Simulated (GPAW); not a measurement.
The system is BaFeO3.

```
Ba Fe O
1.0
     4.02000    0.00000    0.00000
     0.00000    4.02000    0.00000
     0.00000    0.00000    4.02000
Ba Fe O
1 1 3
Direct
  0.00000 0.00000 0.00000
  0.50000 0.50000 0.50000
  0.50000 0.00000 0.50000
  0.00000 0.50000 0.50000
  0.50000 0.50000 0.00000
```

Base run:

- Program: GPAW 26.7.0
- Functional: PBEsol
- Potentials or basis: PAW data sets generated in the run's folder for this functional
- Cutoff: 800 eV
- Basis: pw
- k mesh: 6 × 6 × 6
- Occupations: fermi-dirac, width 0.05 eV
- Spin: collinear spin, ferromagnetic start
- Starting moments: [0.0, 3.0, 0.0, 0.0, 0.0] μB
- Hubbard terms: Fe d U = 6 eV

Its results: pressure -2.9 GPa; net moment 4.30 μB per cell; site moments Ba -0.00; Fe +4.14; O +0.02 μB.

Task: After a change of settings the same cell gave: pressure -5.4 GPa; net moment 4.23 μB per cell; site moments Ba +0.00; Fe +3.90; O +0.05 μB. Which change was it?
A. hubbard terms from Fe d U = 6 eV to Fe d U = 4 eV
B. hubbard terms from Fe d U = 6 eV to none
C. hubbard terms from Fe d U = 6 eV to Fe d U = 8 eV

Result: A.

Caveats: a cell with one magnetic atom can't hold antiferromagnetic order, which such compounds often take.

Wall time of the runs with 5 atoms in the input: PBEsol+U band structure (6 runs), 3 to 4.1 min each; PBEsol band structure, 3.6 min. They ran on one thread of Intel Xeon 6975P-C (Granite Rapids). The times give a sense of scale, and aren't a controlled comparison. The hosts were shared with other jobs, which can slow a run.
